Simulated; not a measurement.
A run of the program is set up as follows.

The input input.yaml:

```yaml
crystal:
  lattice:
    - [1.58245, -5.57995, 0.0]
    - [1.58245, 5.57995, 0.0]
    - [0.0, 0.0, 4.9732]
  atoms:
    - { symbol: W, position: [0.09314, 0.90686, 0.5] }
    - { symbol: W, position: [0.90686, 0.09314, 0.0] }
    - { symbol: P, position: [0.298, 0.702, 0.3003] }
    - { symbol: P, position: [0.702, 0.298, 0.8003] }
    - { symbol: P, position: [0.4299, 0.5701, 0.6167] }
    - { symbol: P, position: [0.5701, 0.4299, 0.1167] }
hamiltonian:
  xc: pbesol
  pseudopotentials: { kind: paw_fr }
magnetization:
  noncollinear: true
  spin_orbit: true
kpoints:
  mp_grid: { grid: [9, 9, 6] }
  band_path:
    path:
      - [[0.0, 0.0, 0.0], [0.2701066347, 0.2701066347, 0.0], [0.0, 0.5, 0.0], [0.0, 0.5, 0.5], [0.2701066347, 0.2701066347, 0.5], [0.0, 0.0, 0.5], [0.0, 0.0, 0.0], [-0.5, 0.5, 0.0], [-0.2701066347, 0.7298933653, 0.0], [-0.2701066347, 0.7298933653, 0.5], [-0.5, 0.5, 0.5], [-0.5, 0.5, 0.0]]
      - [[0.0, 0.0, 0.5], [-0.5, 0.5, 0.5]]
    npoints: 14
scf:
  occupations: { method: fermi_dirac, width: 0.05 }
  n_extra_bands: 15
output:
  forces: true
  stress: true
  eigenvalues: true
  fatbands: false
```

Potentials or basis: built-in PAW.

Launch:

```console
$ dft run input.yaml --threads 2 --pin off --max-ram 5632MiB --backend cpu --events-out ev --progress --plain --runs-dir out
```

Question: Estimate the largest force.

Answer: 0.197 eV/Å.

Question: Predict the band gap on the k mesh.

Answer: None (metal or under the smearing width).

Question: What does it give for the pressure?

Answer: -2.2 GPa.

Levels at the corners of the path, in eV from the Fermi level:
```csv
point,band 44,band 45,band 46,band 47,band 48,band 49,band 50,band 51,band 52,band 53
Γ,-1.62,-1.23,-1.23,-0.91,-0.91,0.23,0.23,1.22,1.22,1.40
X,-2.36,-2.04,-1.89,0.06,0.11,1.30,1.43,1.93,1.97,2.48
S,-2.77,-1.69,-1.69,0.19,0.19,1.04,1.04,2.20,2.20,2.64
R,-3.29,-1.08,-1.08,-1.07,-1.07,1.21,1.21,1.30,1.30,2.52
A,-3.17,-1.29,-1.29,-1.23,-1.23,1.72,1.72,1.83,1.83,2.46
Z,-1.22,-0.20,-0.20,-0.20,-0.20,0.92,0.92,0.92,0.92,1.93
Γ,-1.62,-1.23,-1.23,-0.91,-0.91,0.23,0.23,1.22,1.22,1.40
Y,-1.49,-1.23,-1.23,-0.79,-0.79,-0.15,-0.15,0.48,0.48,1.00
X1,-2.36,-2.04,-1.89,0.06,0.11,1.30,1.43,1.93,1.97,2.48
A1,-3.17,-1.29,-1.29,-1.23,-1.23,1.72,1.72,1.83,1.83,2.46
T,-1.82,-1.15,-1.15,-1.15,-1.15,0.97,0.97,0.97,0.97,2.71
Y,-1.49,-1.23,-1.23,-0.79,-0.79,-0.15,-0.15,0.48,0.48,1.00
Z,-1.22,-0.20,-0.20,-0.20,-0.20,0.92,0.92,0.92,0.92,1.93
T,-1.82,-1.15,-1.15,-1.15,-1.15,0.97,0.97,0.97,0.97,2.71
```

Caveat: the PAW data sets come from PBE, with cores solved anew for the run's functional, which leaves a small shift of forces and pressure.

Timing: a run of the PBEsol band structure with spin-orbit coupling behind this (6 atoms in its input) took 3 min on 2 threads of Arm Neoverse V2, with a peak memory of 1.2 GiB. The host was shared, and the program was a development build.
